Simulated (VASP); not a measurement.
# Ti2B: single point with PBE

The system is Ti2B.

```
Ti B
1.0
    -2.82907    2.82907    2.36827
     2.82907   -2.82907    2.36827
     2.82907    2.82907   -2.36827
Ti B
4 2
Cartesian
  1.9211 0.9191 -0.0676
  0.9083 1.9154 2.3208
  1.8543 -0.9207 2.3542
  0.9518 3.7652 -0.0088
  -0.0204 -0.0119 1.1881
  -0.0389 -0.0260 3.5731
```

The cell comes from a database or a generator and needn't be the stable form of this composition.

The cell isn't the ideal one: atoms moved at random, drawn with an rms of 0.05 Å.

| Property | Result |
| --- | --- |
| Program | VASP 6.6.1 |
| Task | single point |
| Functional | PBE |
| Potentials or basis | VASP PAW PBE potentials, release 64 (Ti_sv, B) |
| Cutoff | 520 eV |
| k mesh | 7 × 7 × 7 |
| Occupations | fermi-dirac, width 0.05 eV |
| Spin | no spin polarisation |

| Property | Result |
| --- | --- |
| Pressure | 0.7 GPa |
| Largest force | 0.603 eV/Å |
| Band gap on the k mesh | none (metal or under the smearing width) |

Forces on the atoms (eV/Å):
```
Ti  -0.493  0.103  0.332
Ti   0.116 -0.320  0.200
Ti   0.282 -0.132  0.069
Ti  -0.243 -0.028  0.006
B    0.081  0.146 -0.492
B    0.257  0.231 -0.115
```

Stress tensor (GPa, compression positive):
```
 0.84  0.15  0.06
 0.15  0.44 -0.18
 0.06 -0.18  0.74
```

Levels at points of the mesh, in eV from the Fermi level:
| k point | band 23 | band 24 | band 25 | band 26 | band 27 | band 28 | band 29 | band 30 | band 31 | band 32 |
| --- | --- | --- | --- | --- | --- | --- | --- | --- | --- | --- |
| (0.00, 0.00, 0.00) | -1.18 | -0.89 | -0.85 | -0.80 | -0.73 | -0.02 | 1.32 | 1.66 | 1.85 | 2.28 |

Wall time 9.2 min on 1 thread of Intel(R) Xeon(R) Platinum 8259CL CPU @ 2.50GHz (Skylake/Cascade Lake), on a shared host, peak memory 0.46 GiB.
